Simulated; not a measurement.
GdAl2Ge2 with scf.occupations.width, scf.occupations.method changed

Level of theory: PBE, collinear spin, scalar-relativistic; plane waves to 420 eV (PAW set soft_2), k-mesh 8×8×6. These are the settings of the reference run.

Cell:

```cif
data_structure
_symmetry_space_group_name_H-M 'P 1'
_symmetry_Int_Tables_number 1
_cell_length_a 4.2861
_cell_length_b 4.2861
_cell_length_c 6.7187
_cell_angle_alpha 90.012
_cell_angle_beta 90.012
_cell_angle_gamma 60.031
_cell_volume 106.92
loop_
_atom_site_label
_atom_site_type_symbol
_atom_site_fract_x
_atom_site_fract_y
_atom_site_fract_z
_atom_site_occupancy
Al1 Al 0.33328 0.33328 0.85656 1
Al2 Al 0.66672 0.66672 0.14344 1
Gd1 Gd 0.00000 0.00000 0.50000 1
Ge1 Ge 0.33332 0.33332 0.24078 1
Ge2 Ge 0.66668 0.66668 0.75922 1
```

The reference run of this cell is solved again as a single point with these keys changed:

| key | reference run | changed run |
| --- | --- | --- |
| scf.occupations.width | 0.05 | not typed |
| scf.occupations.method | gaussian | tetrahedron_uncorrected |

Problem. Does this change matter?

Solution. 

| quantity | reference run | changed run |
| --- | --- | --- |
| energy, changed less reference (meV an atom) | 0 | 10.6 |
| pressure (GPa) | 0.0 | 0.2 |
| largest force (eV/Å) | 0.00 | 0.01 |
| gap on the mesh (eV) | 0.00 | 0.00 |
| moment of the cell (μB) | 7.05 | 7.00 |

The energy moves by 11 meV an atom (0.05 eV for the cell). It took 24 iterations.

Caveats: the reference run: Gd without a U keeps its half-filled shell, but its 4f levels lie too near the Fermi level; the reference run: open f or d shells may hold a state above the lowest; a single point, atoms not relaxed again.

Cost: of two timed runs behind this (inputs of 5 atoms), the shorter took 9.1 s of wall time and the longer 28 s, on 8 threads of Intel Xeon 6975P-C (Granite Rapids). Of these: PBE cell relaxation, 28 s. Launch command: `dft run input.yaml --threads 8 --pin off --max-ram 14336MiB --backend cpu --events-out ev --progress --plain --runs-dir out`. The hosts were shared, and the program was a development build.
